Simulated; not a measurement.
## GaN with Si replacing N: Gradients around a point defect

Defect: Si replacing N, cell charge -1, 48 atoms; a supercell of GaN (wurtzite type, P6_3mc) built from a structure deposited in the COD, with the ions relaxed around the defect (PBE).

```
Ga Si N
1.0
     6.36000    0.00000    0.00000
    -4.77000    8.26188    0.00000
     0.00000    0.00000   10.33200
Ga Si N
24 1 23
Direct
  0.16677 0.22191 0.97250
  0.16666 0.22262 0.49219
  0.16771 0.55348 0.00091
  0.16194 0.55646 0.50219
  0.16992 0.89193 0.99995
  0.16569 0.88630 0.50284
  0.66372 0.21842 0.99962
  0.66942 0.22566 0.50278
  0.66381 0.55522 0.00189
  0.67442 0.55909 0.50113
  0.66724 0.89082 0.00050
  0.66171 0.88386 0.50204
  0.34536 0.10007 0.25933
  0.33540 0.11004 0.74186
  0.35567 0.47131 0.25942
  0.33635 0.44796 0.74132
  0.32470 0.77217 0.25032
  0.33196 0.77667 0.75325
  0.80230 0.09675 0.25887
  0.82882 0.10895 0.74192
  0.82859 0.44037 0.24720
  0.83323 0.44495 0.75423
  0.84437 0.78661 0.24876
  0.83378 0.77773 0.75334
  0.16879 0.22582 0.18422
  0.16653 0.22246 0.68394
  0.16125 0.55819 0.18798
  0.16225 0.55662 0.68895
  0.17229 0.88518 0.18734
  0.16421 0.88537 0.68922
  0.66493 0.21932 0.18716
  0.67055 0.22699 0.68798
  0.68315 0.56746 0.18940
  0.67360 0.55789 0.68839
  0.65112 0.87826 0.18869
  0.66252 0.88368 0.68874
  0.33771 0.10760 0.44825
  0.33823 0.10739 0.92630
  0.34026 0.45331 0.44862
  0.34017 0.45246 0.92660
  0.33060 0.77628 0.43888
  0.33200 0.77660 0.93973
  0.82228 0.10612 0.44806
  0.82247 0.10667 0.92669
  0.83261 0.44439 0.43649
  0.83181 0.44344 0.94164
  0.83643 0.78017 0.43784
  0.83472 0.77896 0.94052
```

Atoms are numbered from 1 in the order listed; like atoms form one site, named after its first atom.

The defect sits at fractional position (0.1688, 0.2258, 0.1842).

The numbers come from a DFT calculation (PBE, plane waves and PAW, scalar-relativistic, 420 eV cutoff, Γ-centred 4×3×2 k-points, Fermi–Dirac smearing 0.01 eV, cell charge -1).

V_zz is the principal component of the electric field gradient with the largest magnitude, η = (V_xx − V_yy)/V_zz and C_Q = eQV_zz/h.

Moments used: Q(69Ga) = 171.0 mb; Q(14N) = 20.44 mb. A dash for C_Q marks nuclei without such a moment.

The last gradient column comes from a run on the pure host: its own cell of 4 atoms at the same lattice, PBE, 12×12×7 k-points, ions relaxed with PBE. Small differences can come from the two k-meshes. Its pressure is 7 GPa.

(1) What gradients do the nuclei at and around the defect feel?

Answers

(1) The run is not spin-polarised.

```
site  atoms alike  distance (Å)  to the next image (Å)  V_zz (10²¹ V/m²)     η  C_Q (MHz)  V_zz (η) in the pure host
  Si            1          0.00                   6.36             -1.18  0.74          –             N 0.024 (0.00)
Ga13            1          2.16                   4.82             -7.10  0.30      -29.4                0.42 (0.00)
Ga19            1          2.16                   4.83             -6.91  0.33      -28.6                0.42 (0.00)
Ga15            1          2.17                   6.48             -6.34  0.27      -26.2                0.42 (0.00)
 Ga1            1          2.19                   6.72             -5.34  0.12      -22.1                0.42 (0.00)
 N31            1          3.17                   3.19             -3.91  0.27      -1.93               0.024 (0.00)
 Ga2            1          3.18                   7.11              3.02  0.07       12.5                0.42 (0.00)
 N27            1          3.20                   5.47             -2.15  0.42      -1.06               0.024 (0.00)
 N40            1          3.25                   7.10             -1.79  0.58     -0.882               0.024 (0.00)
 N29            1          3.26                   5.49             -1.82  0.53     -0.900               0.024 (0.00)
 N33            1          3.27                   5.44             -1.64  0.44     -0.811               0.024 (0.00)
 N44            1          3.27                   5.51             -1.73  0.75     -0.853               0.024 (0.00)
 N36            1          6.06                   6.14             -0.42  0.39     -0.206               0.024 (0.00)
Ga18            1          6.56                   6.61             -1.21  0.34      -5.00                0.42 (0.00)
```

The nearest sites are listed, then the nearest (where missing) and the farthest of each element: 14 of 48 sites, with |V_zz| up to 3.25 on the others.

Against the pure host, among the host's own atoms, the gradient tensor moves most on Ga13 at 2.16 Å, by 6.93 along its most changed direction (V_zz from 0.42 to -7.10, now along another axis); on Ga18, the farthest listed (6.56 Å), it moves by 1.62. On Ga13, Ga19 and Ga15 the largest value lies along another axis than in the host, so the two V_zz can't be compared directly. On Ga1 and Ga18 the defect's part outweighs the host's, and V_zz turns sign along the same axis.

The impurity has 4 Ga at 2.16–2.19 Å; also 1 Ga at 3.18 Å.

The defect repeats with the cell of 48 atoms, so it feels its images. N31, N36 and Ga18 lie about as near to a second image as to the first, so V_zz and η there (zeros too) aren't those beside a lone defect. The shape of the repeated cell lowers the symmetry of the defect's site from 3m to 1, so η and the spread among like neighbours partly reflect the cell. The gap on the mesh is only 0.13 eV, so the electronic state itself may be unsound. A uniform background compensates the cell's charge. With a gap of 0.1 eV on this mesh, small gradients can still move by 0.1 × 10²¹ V/m² or more as the k-mesh gets denser. The cell keeps the host's lattice, and with the defect in it the PBE pressure is 13 GPa (in a charged cell this depends on the convention for the mean potential).

Of two timed runs behind this (inputs of 4 to 48 atoms), the shorter took 47 s of wall time and the longer 2.9 min, on 1 to 4 threads of Arm Neoverse N1 or Intel Xeon at 2.6 GHz (Ice Lake). Launch command of the longer: `dft run input.yaml --threads 4 --pin off --max-ram 8192MiB --backend cpu --events-out ev --progress --plain --runs-dir out`. The machines were shared, so the times are rough. The program was a development build.
